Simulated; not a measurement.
**CdHg₃: pressure against volume**

CdHg₃, Fm-3m, a = 7.525 Å. The structure is a Materials Project entry; whether it is the stable form wasn't checked. The program: PBE, PAW, 420 eV, Γ-centred 10×10×10 mesh on 4 atoms, Gaussian smearing 0.10 eV; no spin polarisation. Symmetry fixes shape and atoms, so the cell is only scaled; pressure is positive in compression.

| V (Å³/atom) | P (GPa) |
| --- | --- |
| 23.436 | 3.86 |
| 24.235 | 2.48 |
| 25.034 | 1.37 |
| 25.833 | 0.57 |
| 26.632 | -0.02 |
| 27.431 | -0.49 |
| 28.230 | ? |
| 29.296 | -1.20 |

Problem. Take V0 = 26.632 Å³/atom, count pressures from its P0 = -0.02 GPa, fit the third-order Birch–Murnaghan form to the other rows, and predict the missing pressure.

Solution. With the Eulerian strain f = ½[(V0/V)^(2/3) − 1] and y = (P − P0)/[3f(1 + 2f)^(5/2)], the form is the line y = B0 + 1.5 B0 (B0′ − 4) f. Rows (f, y): 0.04448, 23.50; 0.03245, 21.94; 0.02106, 19.84; 0.01026, 18.22; -0.00976, 16.86; -0.03079, 14.97. Means f = 0.01128, y = 19.222; Σ(Δf)² = 0.003860, ΣΔfΔy = 0.4352; the slope is their ratio. y = 17.95 + 112.8 f GPa, so B0 = 17.9 GPa and B0′ = 4 + 2 × (112.8)/(3 × 17.95) = 8.19. At V = 28.230, f = -0.01905, y = 15.801 and P = -0.84 GPa. The run gave -0.89 GPa, so the fit is 0.05 GPa too high, within twice the rms miss on the fitted rows (0.05 GPa). A B0′ outside 2 to 8 is unusual except in layered or molecular crystals, and here it hangs on few rows.

Spin–orbit coupling is left out, which can shift energies with elements as heavy as these.

Wall times with 4 atoms in the input, where recorded: PBE single point (7 runs), 7.8 to 10 s each; PBE cell relaxation, 48 s. They ran on one thread (processor not recorded). The times give a sense of scale, and aren't a controlled comparison. The program was a development build.
